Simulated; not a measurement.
A crystal relaxed with r2SCAN in a plane-wave code has space group C2/c (No. 15) and a = 5.592 Å, b = 10.030 Å, c = 6.750 Å, β = 100.8°.

```csv
atom,site,x,y,z
Xx,4e,0.5000,0.1656,0.2500
Xx,4a,0.0000,0.0000,0.0000
C,4e,0.5000,0.1681,0.7500
O,8f,0.1718,0.3960,0.1872
O,4e,0.0000,0.2032,0.2500
```

The r2SCAN gap is direct at Γ: 4.61 eV. With HSE06 the gap is 5.80 eV and direct, at Γ. Meshes: r2SCAN 6×6×4, HSE06 4×4×2. r2SCAN's ε∞ is a tensor with principal values 2.1, 2.4, 2.4.

Q: Which element is Xx?
A. Na
B. K
C. Li
D. H

A: B. Xx is K: K2CO3 (C2/c) from a database structure. K has 8 O at 2.82–2.99 Å; K has 6 O at 2.63–2.73 Å; C has 3 O at 1.29 Å; O has 1 C at 1.29 Å and 5 K at 2.63–2.99 Å; O has 1 C at 1.29 Å and 4 K at 2.65–2.82 Å.

Spin-unpolarised throughout; all numbers are computed.

The meshes of the hybrids are coarse, so their gaps aren't converged to the digits shown.

For a response run the program warns that the ground state's bands aren't all converged, so ε∞ carries an extra error.

Run times: 7 timed runs behind this (inputs of 12 atoms) needed 6.7 to 45 s of wall time each (median 30 s), on one NVIDIA H100 GPU, with 2 threads of AMD EPYC 7R13 (Zen 3). The hosts were shared, so the times are rough. The program was a development build.
